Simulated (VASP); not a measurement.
# MgSe (P6_3mc) in VASP: a series of runs

Runs on MgSe. Level: PBE. Tasks: single point.

Everything below comes from runs of VASP 6.6.1. Logs are shortened: lines on timing, memory, paths and dates and some standing lists are left out, and cuts for length are marked.

## 1. Starting point

Symmetry: P6_3mc, No. 186, hexagonal system. Conventional cell: a = 4.221 Å, b = 4.221 Å, c = 6.817 Å, α = 90.00°, β = 90.00°, γ = 120.00°. Se (site symmetry 3m) is surrounded by 4 Mg at 2.57 to 2.58 Å. Around Mg (site symmetry 3m) lie 4 Se at 2.57 to 2.58 Å.

The cell comes from a database or a generator and needn't be the stable form of this composition.

## 2. Single point, PBE

File INCAR:

```
SYSTEM = MgSe
ADDGRID = .FALSE. ; ALGO = Normal
EDIFF = 1E-6 ; ENCUT = 400
GGA = PE ; ISIF = 2
ISMEAR = 0 ; LASPH = .TRUE.
LCHARG = .FALSE. ; LREAL = .FALSE.
LWAVE = .FALSE. ; NELM = 100
PREC = Low ; SIGMA = 0.05
```

File KPOINTS:

```
k-points
0
G
  3 3 2
  0 0 0
```

File POSCAR:

```
MgSe
1.0
    4.2214672133      0.0000000000      0.0000000000
   -2.1107336067      3.6558978480      0.0000000000
    0.0000000000      0.0000000000      6.8167178300
Se Mg
2 2
Direct
    0.3398470000      0.6634940000      0.3794540000
    0.6468560000      0.3328800000      0.8660730000
    0.3043360000      0.6573610000      1.0093390000
    0.6773910000      0.3425870000      0.4912820000
```

Potentials or basis: VASP PAW PBE potentials, release 64 (Se, Mg).

Started as:

```console
> cat potpaw_PBE.64/Se/POTCAR potpaw_PBE.64/Mg/POTCAR > POTCAR
> mpirun -np 1 vasp_std > vasp.out
```

OUTCAR:

```text
SYSTEM = MgSe
   EDIFF = 1E-6
   ENCUT = 400
   GGA = PE
   ISIF = 2
   ISMEAR = 0
   LASPH = .TRUE.
   LREAL = .FALSE.
   NELM = 100
   PREC = Low

 Found     10 irreducible k-points:

 Following reciprocal coordinates:
            Coordinates               Weight
  0.000000  0.000000  0.000000      1.000000
  0.333333  0.000000  0.000000      2.000000
  0.000000  0.333333  0.000000      2.000000
 -0.333333  0.333333  0.000000      2.000000
  0.333333  0.333333  0.000000      2.000000
  0.000000  0.000000  0.500000      1.000000
   k-points           NKPTS =     10   k-points in BZ     NKDIM =     10   number of bands    NBANDS=     12
   number of dos      NEDOS =    301   number of ions     NIONS =      4
   total plane-waves  NPLWV =  20736
   dimension x,y,z NGX =    24 NGY =   24 NGZ =   36
   dimension x,y,z NGXF=    24 NGYF=   24 NGZF=   36
   ions per type =               2   2
   NGX,Y,Z   is equivalent  to a cutoff of   9.45,  9.45,  8.78 a.u.
   NGXF,Y,Z  is equivalent  to a cutoff of   9.45,  9.45,  8.78 a.u.
 SYSTEM =  MgSe
   PREC   = low       normal or accurate (medium, high low for compatibility)
   ISTART =      0    job   : 0-new  1-cont  2-samecut
   ICHARG =      2    charge: 1-file 2-atom 10-const
   ISPIN  =      1    spin polarized calculation?
   LNONCOLLINEAR =      F non collinear calculations
   LSORBIT =      F    spin-orbit coupling
   LASPH  =      T    aspherical Exc in radial PAW
   ENCUT  =  400.0 eV  29.40 Ry    5.42 a.u.   6.88  6.88 11.12*2*pi/ulx,y,z
   NELM   =    100;   NELMIN=  2; NELMDL= -5     # of ELM steps
   EDIFF  = 0.1E-05   stopping-criterion for ELM
   LREAL  =      F    real-space projection
   EDIFFG = 0.1E-04   stopping-criterion for IOM
   NSW    =      0    number of steps for IOM
   IBRION =     -1    ionic relax: 0-MD 1-quasi-New 2-CG
   NFREE  =      0    steps in history (QN), initial steepest desc. (CG)
   ISIF   =      2    stress and relaxation
   ISYM   =      2    0-nonsym 1-usesym 2-fastsym
   POTIM  = 0.5000    time-step for ionic-motion
   TEBEG  =    0.0;   TEEND  =   0.0 temperature during run
   PSTRESS=    0.0 pullay stress
   NELECT =      16.0000    total number of electrons
   NUPDOWN=      -1.0000    fix difference up-down
   EMIN   =  10.00;   EMAX   =-10.00  energy-range for DOS
   EFERMI =   0.00;   METHOD = LEGACY
   ISMEAR =     0;   SIGMA  =   0.05  broadening in eV -4-tet -1-fermi 0-gaus
   EFERMI_NEDOS =   21; number of points for ismear=-14 and -15
   IALGO  =     38    algorithm
   IMIX   =      4    mixing-type and parameters
     AMIX     =   0.40;   BMIX     =  1.00
     AMIX_MAG =   1.60;   BMIX_MAG =  1.00
  volume/ion in A,a.u.               =      26.30       177.49
  Fermi-wavevector in a.u.,A,eV,Ry     =   0.873851  1.651338 10.389613  0.763615
  Thomas-Fermi vector in A             =   1.993299
   LORBIT       =      0    0 simple, 1 ext, 2 COOP (PROOUT), +10 PAW based schemes
   GGA     = PE    functional components
   LHFCALC =     F    Hartree Fock is set to
   AEXX    =    0.0000 exact exchange contribution
   IVDW    =     0    specifies the selected vdW correction
   LEPSILON=     F    determine dielectric tensor
   LRPA    =     F    only Hartree local field effects (RPA)
 non-spin polarized calculation
 Gauss-broadening in eV      SIGMA  =   0.05
  energy-cutoff  :      400.00
  volume of cell :      105.20
 maximum number of plane-waves:      1923
   NGX = 13   NGY = 13   NGZ = 23

 number of electron      15.9999994 magnetization

 Free energy of the ion-electron system (eV)
  ---------------------------------------------------
  ext. energy  EPLUGINS =         0.00000000
  ---------------------------------------------------
  free energy    TOTEN  =       -14.87583840 eV

  energy without entropy =      -14.87583840  energy(sigma->0) =      -14.87583840

 E-fermi :   1.1511     XC(G=0):  -8.1604

 val. band max:        0.8976785266   @ k =   0.0000   0.0000   0.0000
 cond. band min:       3.3697546335   @ k =   0.0000   0.0000   0.0000
 fundamental gap:      2.4720761070
 Fermi energy:         1.1511107717

 k-point     1 :       0.0000    0.0000    0.0000
  band No.  band energies     occupation
      1     -10.9687      2.00000
      2     -10.2457      2.00000
      3      -2.5525      2.00000
      4       0.1162      2.00000
      5       0.2214      2.00000
      6       0.7104      2.00000
      7       0.7935      2.00000
      8       0.8977      2.00000
      9       3.3698      0.00000
     10       4.7079      0.00000
     11       7.4322      0.00000
     12       7.6128      0.00000

 k-point     2 :       0.3333    0.0000    0.0000
  band No.  band energies     occupation
      1     -10.6238      2.00000
      2     -10.0682      2.00000
      3      -2.0392      2.00000
      4      -1.6597      2.00000
      5      -1.1641      2.00000
      6      -0.3435      2.00000
      7       0.2312      2.00000
      8       0.5700      2.00000
      9       5.1571      0.00000
     10       5.5329      0.00000
     11       6.0340      0.00000
     12       7.7462      0.00000

 k-point     3 :       0.0000    0.3333    0.0000
  band No.  band energies     occupation
      1     -10.6245      2.00000
      2     -10.0739      2.00000
      3      -1.9739      2.00000
      4      -1.6392      2.00000
      5      -1.1274      2.00000
      6      -0.3951      2.00000
      7       0.2046      2.00000
      8       0.5019      2.00000
      9       5.1099      0.00000
     10       5.5116      0.00000
     11       6.1849      0.00000
     12       7.7258      0.00000

 k-point     4 :      -0.3333    0.3333    0.0000
  band No.  band energies     occupation
      1     -10.6161      2.00000
      2     -10.0795      2.00000
      3      -1.9734      2.00000
      4      -1.6522      2.00000
      5      -1.1802      2.00000
      6      -0.3362      2.00000
      7       0.1496      2.00000
      8       0.5338      2.00000
      9       5.1312      0.00000
     10       5.5597      0.00000
     11       6.3794      0.00000
     12       7.7667      0.00000

 k-point     5 :       0.3333    0.3333    0.0000
  band No.  band energies     occupation
      1     -10.4099      2.00000
      2     -10.0022      2.00000
      3      -1.8688      2.00000
      4      -1.6924      2.00000
      5      -1.3781      2.00000
      6      -0.7793      2.00000
      7      -0.5437      2.00000
      8      -0.5006      2.00000
      9       5.0518      0.00000
     10       7.4030      0.00000
     11       7.5614      0.00000
     12       7.5920      0.00000

 k-point     6 :       0.0000    0.0000    0.5000
  band No.  band energies     occupation
      1     -10.8371      2.00000
      2     -10.4185      2.00000
      3      -1.3930      2.00000
      4      -1.2086      2.00000
      5       0.1932      2.00000
      6       0.2939      2.00000
      7       0.7153      2.00000
      8       0.7929      2.00000
      9       4.7669      0.00000
     10       5.0779      0.00000
     11       7.4420      0.00000
     12       7.5300      0.00000

 [... further k-points ...]

------------------------ aborting loop because EDIFF is reached ----------------------------------------

  FORCE on cell =-STRESS in cart. coord.  units (eV):
  Direction    XX          YY          ZZ          XY          YZ          ZX
  --------------------------------------------------------------------------------------
  -------------------------------------------------------------------------------------
  Total        1.1837300      0.5088119      0.9771174     -0.0915545     -0.0606855      0.1001637
  in kB       18.0272906      7.7488106     14.8807405     -1.3943041     -0.9241938      1.5254153
  external PRESSURE =      13.5522806 kB  Pullay stress =       0.0000000 kB

 VOLUME and BASIS-vectors are now :
 -----------------------------------------------------------------------------
  energy-cutoff  :      400.00
  volume of cell :      105.20
      direct lattice vectors                 reciprocal lattice vectors
     4.221467213  0.000000000  0.000000000     0.236884464  0.136765309  0.000000000
    -2.110733607  3.655897848  0.000000000     0.000000000  0.273530619  0.000000000
     0.000000000  0.000000000  6.816717830     0.000000000  0.000000000  0.146698165

 POSITION                                       TOTAL-FORCE (eV/Angst)
 -----------------------------------------------------------------------------------
      0.03419      2.42567      2.58663        -0.096445      0.228811     -0.042776
      2.02806      1.21698      5.90378        -0.039296     -0.113156      0.500741
     -0.10277      2.40324      0.06366         0.102147      0.122276     -0.635334
      2.13647      1.25246      3.34893         0.033595     -0.237931      0.177369
 -----------------------------------------------------------------------------------
    total drift:                               -0.006018     -0.004345     -0.017586

  FREE ENERGIE OF THE ION-ELECTRON SYSTEM (eV)
  ---------------------------------------------------
  free  energy   TOTEN  =       -14.8758383962 eV

  energy  without entropy=      -14.8758383962  energy(sigma->0) =      -14.87583840
```

Run time: 7.9 s. Hardware: 1 thread of Intel Xeon Platinum 8259CL at 2.50GHz (Skylake/Cascade Lake), shared host; peak memory 0.12 GiB.

The run converged, but some of its settings lie outside the range that counts as converged, so its numbers aren't taken as properties of the crystal.

What came out:

| Quantity | Value |
| --- | --- |
| Free energy | -14.8758 eV |
| Pressure | 1.4 GPa |
| Largest force | 0.655 eV/Å |
| Band gap on the k mesh | 2.47 eV, direct |

Caveat: the k mesh is coarse (spacing up to 0.57 Å⁻¹), so the values aren't converged.

## 3. Single point, PBE

Changes to INCAR since step 2:

```diff
@@ -7,2 +7,2 @@
 LWAVE = .FALSE. ; NELM = 100
-PREC = Low ; SIGMA = 0.05
+PREC = Normal ; SIGMA = 0.05
```

KPOINTS is that of step 2.

File POSCAR:

```
MgSe
1.0
    4.2214672133      0.0000000000      0.0000000000
   -2.1107336067      3.6558978480      0.0000000000
    0.0000000000      0.0000000000      6.8167178300
Se Mg
2 2
Direct
    0.3333333333      0.6666666667      0.3766877600
    0.6666666667      0.3333333333      0.8766877600
    0.3333333333      0.6666666667      0.9983122400
    0.6666666667      0.3333333333      0.4983122400
```

Potentials or basis: VASP PAW PBE potentials, release 64 (Se, Mg).

Started as:

```console
> cat potpaw_PBE.64/Se/POTCAR potpaw_PBE.64/Mg/POTCAR > POTCAR
> mpirun -np 1 vasp_std > vasp.out
```

Run time: 8 s. Hardware: 1 thread of Intel Xeon Platinum 8259CL at 2.50GHz (Skylake/Cascade Lake), shared host; peak memory 0.14 GiB.

These settings aren't checked as converged: the numbers below hold their error.

What came out:

- Free energy: -14.9344 eV
- Pressure: 1.3 GPa
- Largest force: 0.017 eV/Å
- Band gap on the k mesh: 2.65 eV, direct

Caveat: the k mesh is coarse (spacing up to 0.57 Å⁻¹), so the values aren't converged.

## 4. Single point, PBE

INCAR is that of step 3.

KPOINTS is that of step 3.

File POSCAR:

```
MgSe
1.0
    4.2214672133      0.0000000000      0.0000000000
   -2.1107336067      3.6558978480      0.0000000000
    0.0000000000      0.0000000000      6.8167178300
Se Mg
2 2
Direct
    0.3398470000      0.6634940000      0.3794540000
    0.6468560000      0.3328800000      0.8660730000
    0.3043360000      0.6573610000      1.0093390000
    0.6773910000      0.3425870000      0.4912820000
```

Started as:

```console
> cat potpaw_PBE.64/Se/POTCAR potpaw_PBE.64/Mg/POTCAR > POTCAR
> mpirun -np 1 vasp_std > vasp.out
```

Wall time 8.6 s (1 thread of Intel Xeon Platinum 8259CL at 2.50GHz (Skylake/Cascade Lake), shared host); peak memory 0.15 GiB.

The run converged, but some of its settings lie outside the range that counts as converged, so its numbers aren't taken as properties of the crystal.

Results:

- Free energy: -14.8756 eV
- Pressure: 1.4 GPa
- Largest force: 0.650 eV/Å
- Band gap on the k mesh: 2.47 eV, direct

Caveat: the k mesh is coarse (spacing up to 0.57 Å⁻¹), so the values aren't converged.

## 5. Single point, PBE

File INCAR:

```
SYSTEM = MgSe
ADDGRID = .FALSE. ; ALGO = Normal
EDIFF = 1E-6 ; ENCUT = 400
GGA = PE ; ISIF = 2
ISMEAR = 0 ; LASPH = .TRUE.
LCHARG = .FALSE. ; LREAL = Auto
LWAVE = .FALSE. ; NELM = 100
PREC = Accurate ; SIGMA = 0.05
```

KPOINTS is that of step 4.

File POSCAR:

```
MgSe
1.0
    4.2214672133      0.0000000000      0.0000000000
   -2.1107336067      3.6558978480      0.0000000000
    0.0000000000      0.0000000000      6.8167178300
Se Mg
2 2
Direct
    0.3333333333      0.6666666667      0.3766877600
    0.6666666667      0.3333333333      0.8766877600
    0.3333333333      0.6666666667      0.9983122400
    0.6666666667      0.3333333333      0.4983122400
```

Started as:

```console
> cat potpaw_PBE.64/Se/POTCAR potpaw_PBE.64/Mg/POTCAR > POTCAR
> mpirun -np 1 vasp_std > vasp.out
```

Wall time 12 s (1 thread of Intel Xeon Platinum 8259CL at 2.50GHz (Skylake/Cascade Lake), shared host); peak memory 0.17 GiB.

The run converged, but some of its settings lie outside the range that counts as converged, so its numbers aren't taken as properties of the crystal.

What came out:

* Free energy: -14.9351 eV
* Pressure: 1.3 GPa
* Largest force: 0.029 eV/Å
* Band gap on the k mesh: 2.65 eV, direct

Caveat: the k mesh is coarse (spacing up to 0.57 Å⁻¹), so the values aren't converged.

## 6. Single point, PBE

INCAR is that of step 5.

KPOINTS is that of step 5.

File POSCAR:

```
MgSe
1.0
    4.2214672133      0.0000000000      0.0000000000
   -2.1107336067      3.6558978480      0.0000000000
    0.0000000000      0.0000000000      6.8167178300
Se Mg
2 2
Direct
    0.3398470000      0.6634940000      0.3794540000
    0.6468560000      0.3328800000      0.8660730000
    0.3043360000      0.6573610000      1.0093390000
    0.6773910000      0.3425870000      0.4912820000
```

Potentials or basis: VASP PAW PBE potentials, release 64 (Se, Mg).

Started as:

```console
> cat potpaw_PBE.64/Se/POTCAR potpaw_PBE.64/Mg/POTCAR > POTCAR
> mpirun -np 1 vasp_std > vasp.out
```

It took 15 s on 1 thread of Intel Xeon Platinum 8259CL at 2.50GHz (Skylake/Cascade Lake), shared host; peak memory 0.18 GiB.

These settings aren't checked as converged: the numbers below hold their error.

Results:

```yaml
Free_energy: -14.8769 eV
Pressure: 1.4 GPa
Largest_force: 0.649 eV/Å
Band_gap_on_the_k_mesh: 2.47 eV, direct
```

Caveat: the k mesh is coarse (spacing up to 0.57 Å⁻¹), so the values aren't converged.

## 7. For comparison

An earlier run on the cell as given: functional PBE; potentials or basis VASP PAW PBE potentials, release 64 (Se, Mg); cutoff 520 eV; k mesh 7 × 7 × 4; occupations fermi-dirac, width 0.05 eV; no spin polarisation.

- Pressure: 1.1 GPa
- Largest force: 0.010 eV/Å
- Band gap on the k mesh: 2.66 eV, direct
